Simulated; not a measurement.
Al3Cu: relaxation step by step

The guess for Al3Cu was made by a generator: random cell by space group and Wyckoff sites (I4/mmm, No. 139). Its size is a rough estimate.

```yaml
crystal:
  lattice:
    - [-1.94300, 1.94300, 4.15924]
    - [1.94300, -1.94300, 4.15924]
    - [1.94300, 1.94300, -4.15924]
  atoms:
    - { symbol: Al, position: [0.27514, 0.27514, 0.00000] }
    - { symbol: Al, position: [0.72486, 0.72486, 0.00000] }
    - { symbol: Al, position: [0.50000, 0.50000, 0.00000] }
    - { symbol: Cu, position: [0.00000, 0.00000, 0.00000] }
```

Computed with DFT PBE, scalar-relativistic, plane waves, PAW. Cutoff 420 eV, Gaussian smearing, Γ-centred meshes. Cell and atoms relax first on a coarse mesh and then on a finer one. In between, the cell is made exact in the group found at 0.06 Å. In metals the finer mesh still leaves noise of several meV/atom or more. The steps can't lower the symmetry of their start. No spin polarisation.

Steps on the 6×6×6 mesh (4 atoms, 20 steps). The free energy counts from the last step; the plane-wave basis is renewed at times, which shifts energy and pressure.

```csv
step,ΔF (meV/atom),V (Å³/atom),P (GPa),largest force component (eV/Å)
1,1715.0,15.70,40.34,11.210
2,787.7,16.44,21.33,4.519
3,435.6,17.12,10.91,1.885
4,275.5,17.69,4.44,0.816
5,192.8,17.66,1.86,0.430
6,159.6,17.35,1.66,0.284
7,152.2,17.75,-0.44,0.052
8,151.9,17.63,0.03,0.008
9,120.1,17.63,2.13,0.049
10,101.3,18.23,-0.34,0.162
11,73.2,18.17,-0.30,0.154
12,31.6,18.02,0.03,0.013
13,12.9,17.72,0.70,0.059
14,11.9,17.97,-0.58,0.289
15,8.5,17.93,-0.44,0.124
16,7.9,17.88,-0.21,0.046
17,7.8,17.83,-0.02,0.004
18,0.7,17.83,0.51,0.007
19,0.0,17.93,0.14,0.001
20,0.0,17.93,0.14,0.001
```

The relaxed structure, after a last relaxation on the converged mesh:

```xyz
4
Lattice="-1.6938 1.6938 6.2366 1.6938 -1.6938 6.2366 1.6938 1.6938 -6.2366" Properties=species:S:1:pos:R:3 pbc="T T T"
Al    0.0000    0.0000    2.4027
Al    0.0000    0.0000   10.0705
Al    0.0000    0.0000    6.2366
Cu    0.0000    0.0000    0.0000
```

The symmetry stays I4/mmm (No. 139). The volume per atom grows by 13.9 %, from 15.7 to 17.9 Å³. The shortest distance goes from 1.87 Å (Al–Al) to 2.40 Å (Al–Cu). The ratio c/a of the conventional cell changes by a factor of 1.72. The energy falls by about 1.7 eV/atom (the start's value is from the coarse mesh). Al on a site of symmetry 4mm has 1 Cu at 2.40 Å and 4 Al at 2.79 Å; Al on a site of symmetry 4/mmm is surrounded by 4 Cu at 2.40 Å; around Cu lie 6 Al at 2.40 Å.

- Volume per atom: 17.89 Å³
- Density: 3.35 g/cm³
- Energy over the elements: +0.17 eV/atom
- Gap on the 20×20×20 mesh of the 4-atom cell: 0 eV (a metal)

Formation energies are uncorrected and refer to the elements' standard structures at the same level.

The last run used Gaussian smearing of 0.10 eV. Symmetry constrained the relaxation, so the result can be a saddle point. In all, the 3 runs took 4.9 min on 1 thread of Arm Neoverse V2, with other jobs on the host. Another cell of Al3Cu relaxed alike, in P4/mmm (a Materials Project cell), lies 255 meV/atom lower, so this cell isn't the stable form at this level.
